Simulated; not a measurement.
# ZrO2 (Pnma): single point with PBE

Aim: the single point of ZrO2 with PBE.

All numbers are computed with an electronic-structure code; they aren't measurements. Logs are shortened: lines on timing, memory, paths and dates and some standing lists are left out, and cuts for length are marked.

## 1. Starting point

The structure is orthorhombic, space group Pnma (No. 62). The conventional cell has a = 7.666 Å, b = 3.448 Å, c = 5.426 Å, α = 90.00°, β = 90.00°, γ = 90.00°. Around Zr (site symmetry m) lie 7 O at 2.07 to 2.25 Å. Around O (site symmetry m) lie 4 Zr at 2.15 to 2.25 Å. O (site symmetry m) is surrounded by 3 Zr at 2.07 to 2.12 Å.

Measurements of this composition are mostly on another form, of space group No. 14.

## 2. Single point, PBE

Contents of input.yaml:

```yaml
crystal:
  lattice:
    - [7.66609213, 0.0, 0.0]
    - [0.0, 3.44778885, 0.0]
    - [0.0, 0.0, 5.42584038]
  atoms:
    - { symbol: Zr, position: [0.1695677, 0.75, 0.85604599] }
    - { symbol: Zr, position: [0.6695677, 0.75, 0.64395401] }
    - { symbol: Zr, position: [0.3304323, 0.25, 0.35604599] }
    - { symbol: Zr, position: [0.8304323, 0.25, 0.14395401] }
    - { symbol: O, position: [0.89001977, 0.75, 0.89155425] }
    - { symbol: O, position: [0.64336367, 0.25, 0.86905084] }
    - { symbol: O, position: [0.14336367, 0.25, 0.63094916] }
    - { symbol: O, position: [0.39001977, 0.75, 0.60844575] }
    - { symbol: O, position: [0.60998023, 0.25, 0.39155425] }
    - { symbol: O, position: [0.85663633, 0.75, 0.36905084] }
    - { symbol: O, position: [0.35663633, 0.75, 0.13094916] }
    - { symbol: O, position: [0.10998023, 0.25, 0.10844575] }
hamiltonian:
  xc: pbe
  pseudopotentials: { kind: paw }
kpoints:
  mp_grid: { grid: [4, 8, 5] }
scf:
  occupations: { method: fermi_dirac, width: 0.05 }
basis:
  ecutwfc: "350 eV"
output:
  forces: true
  stress: true
  eigenvalues: true
  write_density: true
  write_potential: true
  elf: true
  volumetric_format: npy
```

Potentials or basis: built-in PAW.

Command:

```sh
> dft run input.yaml --threads 4 --pin off --max-ram 11264MiB --backend cpu --events-out ev --progress --plain --runs-dir out
```

Standard output:

```text
Warning: basis.ecutwfc = 350 eV is below the records' recommended 420 eV, and the density's cutoff is lower with it unless basis.ecutrho_ratio is high enough to keep the records' density cutoff: compare with a run at a higher cutoff
Warning: RAYON_NUM_THREADS=4 ignored (pool sized by the plan → 4); use --threads N
Engine: dft, aarch64-unknown-linux-gnu
Pseudopotentials: kind: paw
Pseudopotential: Zr, paw, valence charge 12, recommended cutoff 420 eV (normal), Zr.paw
Pseudopotential: O, paw, valence charge 6, recommended cutoff 420 eV (normal), O.paw
Functional definition: PBE
  parameter kappa = 0.804
  parameter beta = 0.06672455060314922
  exchange = pbe_x(kappa = kappa, mu = beta*pi^2/3)
  correlation = pbe_c(beta = beta)
Crystal: 12 atoms, lattice volume = 143.411 Å³
Basis set: ecut = 350 eV, 2149 PW (Γ), exchange–correlation on 96×48×72 points (8 copies of the dense FFT grid, shifted against one another)
Bands: 60, of which v1, the nominal top of the filled ones, is band 48 counted from 1 (47 counted from 0)
Symmetry: 8 space group operations
Space group: Pnma (ITA 62), of the structure as read, at distance tolerance 5.2e-5 Å
k-points: 45 of 160
Non-local potential: Zr, projectors of the file, l = 0: 3, l = 1: 2, l = 2: 2, l = 3: 2
Non-local potential: O, projectors of the file, l = 0: 2, l = 1: 2, l = 2: 1
PAW form: soft (Blöchl's): semilocal exchange-correlation on the pseudo side does not see the compensation charge
PAW one-centre angular grid: Zr, 590 points (default); XC on 64 Gauss nodes
PAW one-centre angular grid: O, 110 points (default); XC on 64 Gauss nodes
Initial density: superposition of atomic densities (neutral atoms: chi_scale 0, normalization atom), corrected by the library's trained network
Initial wavefunctions: pseudopotential atomic-orbital guess
Functional: x = pbe(κ = 0.804, μ = 0.2195149727645171), c = pbe(β = 0.06672455060314922)
SCF iter   1: F=—  HF=-21295.110171 eV  |F-HF|=—  |Δ(HF+E_count)|=         —  Δρ=6.59e-3  dr2=1.55e-2  ethr=1.77e-3  ⟨swp⟩=5.3  Hψ=10338  notcnv=0
preconditioner: auto → Resta (q_TF=auto, 2.552 Å⁻¹)  ε∞=4.0  [insulator: Δε(μ)=4.126 eV  Ē_g=16.731 eV  σ=0.050 eV  W_gap=1.00  n_scr=44 (ndim 8)  ℏωp=29.1 eV  f_vac=0.035  D(μ)=0.00/eV (n_scr^D=0)  ε∞_Penn≈4.0]
SCF iter   2: F=—  HF=-21295.116690 eV  |F-HF|=—  |Δ(HF+E_count)|=   6.52e-3  Δρ=3.08e-3  dr2=3.72e-3  ethr=1.62e-5  ⟨swp⟩=2.0  Hψ=5011  notcnv=0  defer=70
SCF iter   3: F=—  HF=-21295.119877 eV  |F-HF|=—  |Δ(HF+E_count)|=   3.19e-3  Δρ=1.56e-3  dr2=6.41e-4  ethr=3.88e-6  ⟨swp⟩=2.0  Hψ=3366  notcnv=0  defer=70
SCF iter   4: F=—  HF=-21295.121258 eV  |F-HF|=—  |Δ(HF+E_count)|=   1.38e-3  Δρ=9.83e-5  dr2=6.38e-6  ethr=6.67e-7  ⟨swp⟩=2.0  Hψ=3928  notcnv=0  defer=70
SCF iter   5: F=—  HF=-21295.121103 eV  |F-HF|=—  |Δ(HF+E_count)|=   1.55e-4  Δρ=6.00e-5  dr2=4.16e-6  ethr=6.64e-9  ⟨swp⟩=2.0  Hψ=4648  notcnv=0  defer=70
SCF iter   6: F=—  HF=-21295.121103 eV  |F-HF|=—  |Δ(HF+E_count)|=   6.34e-7  Δρ=1.36e-5  dr2=1.46e-7  ethr=4.33e-9  ⟨swp⟩=2.0  Hψ=3751  notcnv=0  defer=70
SCF iter   7: F=-21295.121103 eV  HF=-21295.121103 eV  |F-HF|=8.87e-9  |Δ(HF+E_count)|=   1.22e-7  Δρ=2.60e-6  dr2=7.76e-9  ethr=1.04e-10  ⟨swp⟩=13.9  Hψ=17012  notcnv=0
SCF 1 converged in 7 iterations: F = -21295.121103 eV  dr2 = 7.76e-9
SCF converged after 7 iterations
Free energy (F): -21295.121103 eV
Harris-Foulkes:  -21295.121103 eV  (|F-HF|=8.87e-9)
Internal energy: -21295.121103 eV  (E = F + TS)
E sigma→0 (E₀):  -21295.121103 eV
Fermi energy:    12.109787 eV
--- Per-component energies (eV) ---
  E_band       = -392.797477
  E_kinetic    = 2757.894053
  E_local      = -5291.132968  (includes V_loc(G=0)·N_el)
  E_nonlocal   = 679.002362
  E_hartree    = 1796.317638
  E_xc         = -1249.256394
  E_vxc        = -1532.949565  (∫ρ·V_xc dr)
  E_paw        = -13073.713579  (= ΣΔE_a)
  E_vpaw       = -598.272534  (= ΣTr[D̂ρ^β])
  E_aug_tail   = 0.025905  (compensation charges beyond the density's cutoff)
  E_ewald      = -6914.258120
  E_smearing   = -0.000000  (= −TS)
  E_closure    = 0.000000  (closes the sum)
  Σ components = -21295.121103   (vs F -21295.121103, Δ=0.00e0)
--- Forces (eV/Å), atoms counted from 1 ---
  atom   1  Zr     0.03942241     0.00000000     0.02669281
  atom   2  Zr     0.03942241     0.00000000    -0.02669281
  atom   3  Zr    -0.03942241     0.00000000     0.02669281
  atom   4  Zr    -0.03942241     0.00000000    -0.02669281
  atom   5  O      0.00817934     0.00000000    -0.02795966
  atom   6  O     -0.06641085     0.00000000     0.05977773
  atom   7  O     -0.06641085     0.00000000    -0.05977773
  atom   8  O      0.00817934     0.00000000     0.02795966
  atom   9  O     -0.00817934     0.00000000    -0.02795966
  atom  10  O      0.06641085     0.00000000     0.05977773
  atom  11  O      0.06641085     0.00000000    -0.05977773
  atom  12  O     -0.00817934     0.00000000     0.02795966
  max |Σ_I F_I| component: 1.04e-17 eV/Å
--- Stress (GPa, compression-positive) ---
        3.802615      -0.000000      -0.000000
       -0.000000       3.561162       0.000000
       -0.000000       0.000000       3.375447
  P = ⅓ Tr σ = 3.5797 GPa (35.797 kbar)
--- Band table (eV; the first three rows and the last of 45) ---
  k-point 0: bands = ["-37.3530", "-37.3265", "-37.2926", "-37.2749", "-16.0149", "-15.9471", "-15.6936", "-15.5311", "-15.5073", "-15.3492", "-15.2944", "-15.2920", "-15.2339", "-15.2105", "-15.1978", "-15.1643", "-7.3936", "-6.5737", "-6.2967", "-5.9554", "-5.8201", "-5.7057", "-5.4763", "-5.3775", "5.3545", "5.4719", "5.7174", "5.8270", "6.0576", "6.0872", "6.1276", "6.9446", "7.5743", "7.7350", "7.8012", "7.8428", "7.8939", "8.0780", "8.2548", "8.5633", "9.0971", "9.2780", "9.2832", "9.4520", "9.4743", "9.4772", "9.4940", "9.7628", "14.1754", "14.6071", "14.6688", "14.8616", "14.9637", "14.9843", "15.7481", "16.1177", "16.5346", "16.6170", "16.6273", "16.8265"]
  k-point 1: bands = ["-37.3473", "-37.3216", "-37.2984", "-37.2798", "-15.9993", "-15.8876", "-15.6555", "-15.6414", "-15.4536", "-15.3360", "-15.3004", "-15.2876", "-15.2800", "-15.2239", "-15.2099", "-15.1768", "-7.2598", "-6.5425", "-6.3333", "-6.0559", "-5.8177", "-5.6493", "-5.6291", "-5.3216", "5.3493", "5.8034", "5.9394", "5.9424", "6.0961", "6.1439", "6.2230", "6.8269", "7.3562", "7.5150", "7.5490", "7.5702", "8.0100", "8.2123", "8.4742", "8.6255", "8.9848", "9.0166", "9.0854", "9.3635", "9.4985", "9.5119", "9.5380", "9.6824", "14.3512", "14.5841", "14.5903", "14.9467", "15.0020", "15.0613", "15.5837", "16.0557", "16.4012", "16.6683", "16.9159", "16.9468"]
  k-point 2: bands = ["-37.3322", "-37.3136", "-37.3086", "-37.2926", "-15.9308", "-15.8069", "-15.7376", "-15.5519", "-15.5182", "-15.3937", "-15.3015", "-15.2717", "-15.2587", "-15.2493", "-15.2485", "-15.2090", "-6.9141", "-6.5211", "-6.4451", "-6.2850", "-5.8178", "-5.7731", "-5.5035", "-5.3654", "5.5913", "5.9270", "6.2710", "6.3041", "6.4173", "6.4906", "6.5538", "6.6750", "6.7684", "6.8906", "7.2740", "7.3610", "8.1719", "8.1803", "8.2664", "8.4850", "8.7081", "8.8398", "9.2071", "9.2669", "9.4341", "9.5540", "9.5734", "9.6041", "14.5256", "14.5309", "14.7543", "15.1095", "15.1784", "15.1897", "15.2558", "15.8472", "16.0305", "16.1880", "17.3572", "17.5052"]
  k-point 44: bands = ["-37.2856", "-37.2856", "-37.2856", "-37.2856", "-15.9493", "-15.9493", "-15.9493", "-15.9493", "-15.4581", "-15.4581", "-15.4581", "-15.4581", "-15.3141", "-15.3141", "-15.3141", "-15.3141", "-6.2991", "-6.2991", "-6.2991", "-6.2991", "-5.5804", "-5.5804", "-5.5804", "-5.5804", "6.0355", "6.0355", "6.0355", "6.0355", "6.4973", "6.4973", "6.4973", "6.4973", "7.8501", "7.8501", "7.8501", "7.8501", "8.2451", "8.2451", "8.2451", "8.2451", "8.7250", "8.7250", "8.7250", "8.7250", "9.6211", "9.6211", "9.6211", "9.6211", "14.7333", "14.7333", "14.7333", "14.7333", "15.7139", "15.7139", "15.7139", "15.7139", "16.7882", "16.7882", "16.7882", "16.7882"]
```

Wall time 7.5 s (4 threads of Arm Neoverse V1, shared host); peak memory 0.6 GiB.

What came out:

```
Free energy            : -21295.1211 eV
Pressure               : 3.6 GPa
Largest force          : 0.089 eV/Å
Band gap on the k mesh : 4.14 eV, indirect (least direct gap 4.35 eV)
```

Forces on the atoms (eV/Å):
```
Zr   0.039  0.000  0.027
Zr   0.039  0.000 -0.027
Zr  -0.039  0.000  0.027
Zr  -0.039  0.000 -0.027
O    0.008  0.000 -0.028
O   -0.066  0.000  0.060
O   -0.066  0.000 -0.060
O    0.008  0.000  0.028
O   -0.008  0.000 -0.028
O    0.066  0.000  0.060
O    0.066  0.000 -0.060
O   -0.008  0.000  0.028
```

Stress tensor (GPa, compression positive):
```
3.80 0.00 0.00
0.00 3.56 0.00
0.00 0.00 3.38
```

Caveat: odd divisions of the mesh miss points on the zone boundary, where band edges often lie, so the gap on the mesh can be too wide; the pressure holds a Pulay correction of +7.1 GPa for the finite cutoff; the cutoff lies under the one recommended for these potentials. As with any semilocal functional, this PBE gap is likely too small.
